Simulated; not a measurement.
# MoN2 (C2/m): reference runs

Aim: a first look at MoN2 with PBEsol, on the cell as given and on a disturbed one.

All numbers are computed with an electronic-structure code; they aren't measurements. Logs are shortened: lines on timing, memory, paths and dates and some standing lists are left out, and cuts for length are marked.

## (1) The structure

The structure is monoclinic, space group C2/m (No. 12). The conventional cell has a = 10.729 Å, b = 3.738 Å, c = 4.185 Å, α = 90.00°, β = 112.27°, γ = 90.00°. Mo (site symmetry m) has 4 N at 1.84 to 2.01 Å as nearest neighbours. N (site symmetry m) is surrounded by 2 Mo at 1.84 to 2.01 Å. N (site symmetry m) has 3 Mo at 1.97 to 2.16 Å as nearest neighbours.

The cell comes from a database or a generator and needn't be the stable form of this composition.

## (2) Single point, PBEsol

The input, input.yaml:

```yaml
crystal:
  lattice:
    - [5.364707, -1.869004, 0.0]
    - [5.364707, 1.869004, 0.0]
    - [-1.585762, 0.0, 3.873205]
  atoms:
    - { symbol: Mo, position: [0.616846, 0.616846, 0.307843] }
    - { symbol: Mo, position: [0.383154, 0.383154, 0.692157] }
    - { symbol: "N", position: [0.584995, 0.584995, 0.844912] }
    - { symbol: "N", position: [0.415005, 0.415005, 0.155088] }
    - { symbol: "N", position: [0.833405, 0.833405, 0.55653] }
    - { symbol: "N", position: [0.166595, 0.166595, 0.44347] }
hamiltonian:
  xc: pbesol
  pseudopotentials: { kind: paw }
kpoints:
  mp_grid: { grid: [8, 8, 7] }
scf:
  occupations: { method: fermi_dirac, width: 0.05 }
output:
  forces: true
  stress: true
  eigenvalues: true
```

Potentials or basis: built-in PAW.

On the command line:

```bash
dft run input.yaml --threads 2 --pin off --max-ram 5632MiB --backend cpu --events-out ev --progress --plain --runs-dir out
```

The log of the run:

```text
Warning: RAYON_NUM_THREADS=2 ignored (pool sized by the plan → 2); use --threads N
Engine: dft, aarch64-unknown-linux-gnu
Pseudopotentials: kind: paw
Pseudopotential: Mo, paw, valence charge 14, recommended cutoff 420 eV (normal), Mo.paw
Pseudopotential: N, paw, valence charge 5, recommended cutoff 420 eV (normal), N.paw
Functional definition: PBEsol
  exchange = pbesol_x
  correlation = pbesol_c
Crystal: 6 atoms, lattice volume = 77.671 Å³
Basis set: ecut = 420 eV, 1515 PW (Γ), exchange–correlation on 80×80×60 points (8 copies of the dense FFT grid, shifted against one another)
Bands: 30, of which v1, the nominal top of the filled ones, is band 24 counted from 1 (23 counted from 0)
Symmetry: 4 space group operations
Space group: C2/m (ITA 12), of the structure as read, at distance tolerance 4.3e-5 Å
k-points: 129 of 448
Non-local potential: Mo, projectors of the file, l = 0: 3, l = 1: 2, l = 2: 2, l = 3: 1
Non-local potential: N, projectors of the file, l = 0: 2, l = 1: 2, l = 2: 1
PAW form: soft (Blöchl's): semilocal exchange-correlation on the pseudo side does not see the compensation charge
PAW frozen core: Mo, regenerated for the run's functional, and the local potential with it (the file was generated under x = pbe(κ = 0.804, μ = 0.2195149727645171), c = pbe(β = 0.06672455060314922))
PAW frozen core: N, regenerated for the run's functional, and the local potential with it (the file was generated under x = pbe(κ = 0.804, μ = 0.2195149727645171), c = pbe(β = 0.06672455060314922))
PAW one-centre angular grid: Mo, 590 points (default); XC on 64 Gauss nodes
PAW one-centre angular grid: N, 110 points (default); XC on 64 Gauss nodes
Initial density: superposition of atomic densities (neutral atoms: chi_scale 0, normalization atom), corrected by the library's trained network
Initial wavefunctions: pseudopotential atomic-orbital guess
Functional: x = pbesol(κ = 0.804, μ = 0.12345679012345678), c = pbesol(β = 0.046)
SCF iter   1: F=—  HF=-11308.765133 eV  |F-HF|=—  |Δ(HF+E_count)|=         —  Δρ=1.15e-2  dr2=6.91e-2  ethr=1.77e-3  ⟨swp⟩=6.1  Hψ=15795  notcnv=0
preconditioner: auto → LDOS  [metal: Δε(μ)=0.014 eV  Ē_g=8.181 eV  σ=0.050 eV  W_gap=0.07  n_scr=18 (ndim 8)  ℏωp=23.8 eV  f_vac=0.065  D(μ)=1.37/eV (n_scr^D=6)  β→1.0]
SCF iter   2: F=—  HF=-11308.755196 eV  |F-HF|=—  |Δ(HF+E_count)|=   9.94e-3  Δρ=6.10e-3  dr2=3.17e-2  ethr=1.44e-4  ⟨swp⟩=2.0  Hψ=8447  notcnv=0  defer=67
SCF iter   3: F=—  HF=-11308.747254 eV  |F-HF|=—  |Δ(HF+E_count)|=   7.94e-3  Δρ=1.84e-3  dr2=3.24e-3  ethr=6.61e-5  ⟨swp⟩=2.0  Hψ=6488  notcnv=0  defer=67
SCF iter   4: F=—  HF=-11308.746959 eV  |F-HF|=—  |Δ(HF+E_count)|=   2.95e-4  Δρ=8.19e-4  dr2=6.23e-4  ethr=6.74e-6  ⟨swp⟩=2.0  Hψ=5381  notcnv=0  defer=67
SCF iter   5: F=—  HF=-11308.746888 eV  |F-HF|=—  |Δ(HF+E_count)|=   7.06e-5  Δρ=1.84e-4  dr2=2.46e-5  ethr=1.30e-6  ⟨swp⟩=2.2  Hψ=4715  notcnv=0  defer=67
SCF iter   6: F=—  HF=-11308.746875 eV  |F-HF|=—  |Δ(HF+E_count)|=   1.29e-5  Δρ=4.20e-5  dr2=1.26e-6  ethr=5.13e-8  ⟨swp⟩=2.4  Hψ=5464  notcnv=0  defer=67
SCF iter   7: F=-11308.746875 eV  HF=-11308.746875 eV  |F-HF|=1.41e-8  |Δ(HF+E_count)|=   1.23e-7  Δρ=7.41e-6  dr2=3.81e-8  ethr=2.08e-10  ⟨swp⟩=5.8  Hψ=16449  notcnv=0
SCF 1 converged in 7 iterations: F = -11308.746875 eV  dr2 = 3.81e-8
SCF converged after 7 iterations
Free energy (F): -11308.746875 eV
Harris-Foulkes:  -11308.746875 eV  (|F-HF|=1.41e-8)
Internal energy: -11308.736003 eV  (E = F + TS)
E sigma→0 (E₀):  -11308.741439 eV
Entropy (-TS):   -0.010872 eV (-1.812 meV/atom)
Fermi energy:    9.813551 eV
--- Per-component energies (eV) ---
  E_band       = -395.061589
  E_kinetic    = 1384.887828
  E_local      = -3583.255494  (includes V_loc(G=0)·N_el)
  E_nonlocal   = 468.017458
  E_hartree    = 1224.229838
  E_xc         = -595.949077
  E_vxc        = -751.623566  (∫ρ·V_xc dr)
  E_paw        = -6773.227038  (= ΣΔE_a)
  E_vpaw       = -361.545823  (= ΣTr[D̂ρ^β])
  E_aug_tail   = 0.000433  (compensation charges beyond the density's cutoff)
  E_ewald      = -3433.970944
  E_core_change = 0.530994  (= ΣΔE_core)
  E_smearing   = -0.010872  (= −TS)
  E_closure    = 0.000000  (closes the sum)
  Σ components = -11308.746875   (vs F -11308.746875, Δ=0.00e0)
--- Forces (eV/Å), atoms counted from 1 ---
  atom   1  Mo     0.08266427     0.00000000    -0.18797508
  atom   2  Mo    -0.08266427     0.00000000     0.18797508
  atom   3  N     -0.46295517     0.00000000     0.29962922
  atom   4  N      0.46295517     0.00000000    -0.29962922
  atom   5  N     -0.18494792     0.00000000     0.27025822
  atom   6  N      0.18494792     0.00000000    -0.27025822
  max |Σ_I F_I| component: 5.55e-17 eV/Å
--- Stress (GPa, compression-positive) ---
       -9.323015       0.000000      -0.598053
        0.000000      -9.367297       0.000000
       -0.598050       0.000000     -10.249832
  P = ⅓ Tr σ = -9.6467 GPa (-96.467 kbar)
--- Band table (eV; the first three rows and the last of 129) ---
  k-point 0: bands = ["-52.0190", "-51.9569", "-26.5704", "-26.1401", "-26.0803", "-26.0396", "-26.0240", "-25.9580", "-5.1466", "-4.0350", "-3.5698", "-3.2009", "3.9921", "4.8095", "5.3862", "5.7572", "6.2410", "6.5272", "7.2072", "7.7618", "8.1702", "8.2991", "9.1003", "9.1274", "9.8570", "11.4064", "11.6642", "12.2554", "13.6638", "14.0478"]
  k-point 1: bands = ["-52.0164", "-51.9593", "-26.5561", "-26.1495", "-26.0823", "-26.0525", "-26.0105", "-25.9691", "-5.0379", "-3.9493", "-3.5414", "-3.1990", "4.0061", "4.6420", "5.0036", "5.6716", "6.4370", "6.4946", "7.1177", "7.1498", "8.0768", "8.7483", "9.0191", "9.2414", "9.7100", "11.0641", "11.7104", "12.3610", "13.9134", "14.2161"]
  k-point 2: bands = ["-52.0098", "-51.9658", "-26.5205", "-26.1680", "-26.0948", "-26.0668", "-25.9950", "-25.9918", "-4.7829", "-3.7596", "-3.4566", "-3.1910", "3.8991", "4.3716", "4.6661", "5.4995", "5.5371", "6.4989", "6.7514", "7.0970", "8.0342", "8.7399", "9.1337", "9.2823", "9.9807", "10.5373", "12.2350", "12.4860", "13.7608", "14.4124"]
  k-point 128: bands = ["-52.0150", "-51.9603", "-26.5800", "-26.1976", "-26.0465", "-26.0325", "-26.0148", "-25.9733", "-4.5133", "-3.5733", "-3.4484", "-3.2519", "3.9926", "4.3568", "4.6486", "4.8090", "5.2186", "5.6918", "6.6805", "6.6938", "8.4960", "8.7481", "8.8958", "9.3896", "9.9406", "11.0729", "12.3636", "12.7287", "13.8789", "14.3588"]
```

Wall time 7.5 s (2 threads of Arm Neoverse V2, shared host); peak memory 0.49 GiB.

Results:

```
Free energy            : -11308.7469 eV
Pressure               : -9.6 GPa
Largest force          : 0.551 eV/Å
Band gap on the k mesh : none (metal or under the smearing width)
```

Forces on the atoms (eV/Å):
```
Mo   0.083  0.000 -0.188
Mo  -0.083  0.000  0.188
N   -0.463  0.000  0.300
N    0.463  0.000 -0.300
N   -0.185  0.000  0.270
N    0.185  0.000 -0.270
```

Levels at points of the mesh, in eV from the Fermi level:
```
             k point  band 20  band 21  band 22  band 23  band 24  band 25  band 26  band 27  band 28  band 29
  (0.00, 0.00, 0.00)    -2.05    -1.64    -1.51    -0.71    -0.69     0.04     1.59     1.85     2.44     3.85
 (0.00, -0.50, 0.00)    -3.17    -2.16    -1.44    -1.06    -1.03     1.13     1.35     1.77     2.04     3.63
(-0.50, -0.50, 0.00)    -2.29    -1.88    -1.30    -1.12    -0.52    -0.38     1.61     2.12     2.39     3.85
```

Caveat: the pressure holds a Pulay correction of +0.5 GPa for the finite cutoff; the PAW data sets come from PBE, with cores solved anew for the run's functional, which leaves a small shift of forces and pressure.

## (3) Single point, PBEsol (atoms moved at random, drawn with an rms of 0.05 Å)

The input, input.yaml:

```yaml
crystal:
  lattice:
    - [5.364707, -1.869004, 0.0]
    - [5.364707, 1.869004, 0.0]
    - [-1.585762, 0.0, 3.873205]
  atoms:
    - { symbol: Mo, position: [0.617517, 0.619799, 0.313179] }
    - { symbol: Mo, position: [0.374753, 0.390202, 0.690081] }
    - { symbol: "N", position: [0.573819, 0.593114, 0.844341] }
    - { symbol: "N", position: [0.414336, 0.418939, 0.168595] }
    - { symbol: "N", position: [0.827093, 0.83466, 0.551041] }
    - { symbol: "N", position: [0.161658, 0.177372, 0.460735] }
hamiltonian:
  xc: pbesol
  pseudopotentials: { kind: paw }
kpoints:
  mp_grid: { grid: [8, 8, 7] }
scf:
  occupations: { method: fermi_dirac, width: 0.05 }
output:
  forces: true
  stress: true
  eigenvalues: true
```

Potentials or basis: built-in PAW.

On the command line:

```bash
dft run input.yaml --threads 2 --pin off --max-ram 5632MiB --backend cpu --events-out ev --progress --plain --runs-dir out
```

The log of the run:

```text
Warning: RAYON_NUM_THREADS=2 ignored (pool sized by the plan → 2); use --threads N
[... 7 set-up lines as earlier in the session ...]
Crystal: 6 atoms, lattice volume = 77.671 Å³
Basis set: ecut = 420 eV, 1515 PW (Γ), exchange–correlation on 80×80×60 points (8 copies of the dense FFT grid, shifted against one another)
[... 55 lines left out ...]
--- Stress (GPa, compression-positive) ---
       -8.640174       0.331775       0.699438
        0.331776      -9.923466       0.549865
        0.699445       0.549866     -15.381515
  P = ⅓ Tr σ = -11.3151 GPa (-113.151 kbar)
--- Band table (eV; the first three rows and the last of 226) ---
  k-point 0: bands = ["-52.0584", "-51.9826", "-26.5583", "-26.1242", "-26.0995", "-26.0968", "-26.0382", "-25.9938", "-5.1880", "-3.9841", "-3.5279", "-3.1326", "3.9670", "4.6183", "5.3110", "5.8229", "6.3561", "6.4718", "7.1361", "7.9735", "8.0193", "8.4269", "9.1033", "9.1683", "10.0336", "11.2662", "11.7136", "12.2376", "13.6974", "13.9960"]
  k-point 1: bands = ["-52.0564", "-51.9844", "-26.5420", "-26.1363", "-26.1054", "-26.1005", "-26.0324", "-26.0020", "-5.0844", "-3.9092", "-3.4956", "-3.1245", "3.9818", "4.4832", "4.9508", "5.7412", "6.3781", "6.5698", "7.1232", "7.2221", "8.1913", "8.7910", "9.0402", "9.2039", "9.7993", "11.0468", "11.6233", "12.3377", "13.8917", "14.2217"]
  k-point 2: bands = ["-52.0517", "-51.9890", "-26.4999", "-26.1612", "-26.1260", "-26.1107", "-26.0223", "-26.0154", "-4.8429", "-3.7498", "-3.3978", "-3.1017", "3.8954", "4.2487", "4.6203", "5.5344", "5.6481", "6.5221", "6.7880", "7.1861", "8.0665", "8.8504", "9.0806", "9.2973", "9.9577", "10.4550", "12.1779", "12.4097", "13.7340", "14.4021"]
  k-point 225: bands = ["-52.0553", "-51.9850", "-26.5651", "-26.1853", "-26.1019", "-26.0569", "-26.0336", "-26.0008", "-4.5766", "-3.5170", "-3.4604", "-3.1667", "4.0617", "4.4061", "4.6305", "4.6447", "5.2869", "5.7612", "6.7868", "6.8283", "8.3970", "8.6671", "8.8738", "9.5321", "9.8826", "11.0451", "12.3455", "12.6772", "13.8642", "14.3398"]
```

Wall time 22 s (2 threads of Arm Neoverse V2, shared host); peak memory 0.62 GiB.

What came out:

```
Free energy            : -11308.6611 eV
Pressure               : -11.3 GPa
Largest force          : 1.282 eV/Å
Band gap on the k mesh : none (metal or under the smearing width)
```

Forces on the atoms (eV/Å):
```
Mo  -0.333 -0.004 -0.641
Mo  -0.181  0.032  0.890
N   -0.339 -0.073  0.776
N    0.743  0.044 -1.044
N    0.160  0.132  0.563
N   -0.050 -0.131 -0.544
```

Stress tensor (GPa, compression positive):
```
 -8.64   0.33   0.70
  0.33  -9.92   0.55
  0.70   0.55 -15.38
```

Caveat: the pressure holds a Pulay correction of +0.5 GPa for the finite cutoff; the PAW data sets come from PBE, with cores solved anew for the run's functional, which leaves a small shift of forces and pressure.
